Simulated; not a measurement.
Runs of the program on YS. The structure is cubic, space group Fm-3m (No. 225). Conventional cell: a = 5.487 Å, b = 5.487 Å, c = 5.487 Å, α = 90.00°, β = 90.00°, γ = 90.00°. Y (site symmetry m-3m) is surrounded by 6 S at 2.74 Å. S (site symmetry m-3m) has 6 Y at 2.74 Å as nearest neighbours.

```tsv
task	level	k mesh	cutoff (eV)	smearing	basis error allowed	gap on the mesh (eV)	pressure (GPa)
band structure	r2SCAN	8 × 8 × 8	192	fermi-dirac 0.05 eV	0.001 eV/atom	-	2.3
band structure	PBEsol	8 × 8 × 8	192	fermi-dirac 0.05 eV	0.001 eV/atom	-	(a)
phonons	RPBE	6 × 6 × 6	203	gaussian 0.01 eV	0.001 eV/atom	none	-
single point	PBE	6 × 6 × 6	169	fermi-dirac 0.06 eV	0.003 eV/atom	none	2.2
band structure	LDA	8 × 8 × 8	191	fermi-dirac 0.05 eV	0.001 eV/atom	-	-3.8
```

Alike in all rows: potentials or basis all-electron LAPW, scalar-relativistic; no spin polarisation; cell as given.

Fill in the values left out.

(a) -1.4.

Caveats: the k mesh is thin for a metal, which can move the energy by tens of meV per atom (some runs); a metal's response needs a denser mesh (some runs).

A k mesh can miss the band edges, and the runs leave out spin-orbit coupling on Y.

A gap of «none» marks a metal or a gap under the smearing width.

Wall-clock times: PBE single point (2 atoms), 3.4 s; LDA band structure (2 atoms), 8.5 s; PBEsol band structure (2 atoms), 8.5 s; r2SCAN band structure (2 atoms), 11 s; RPBE phonon run, 42 s. They ran on one thread of Arm Neoverse V1 or Arm Neoverse V2. The times give a sense of scale, and aren't a controlled comparison. The hosts were shared, and the program was a development build.
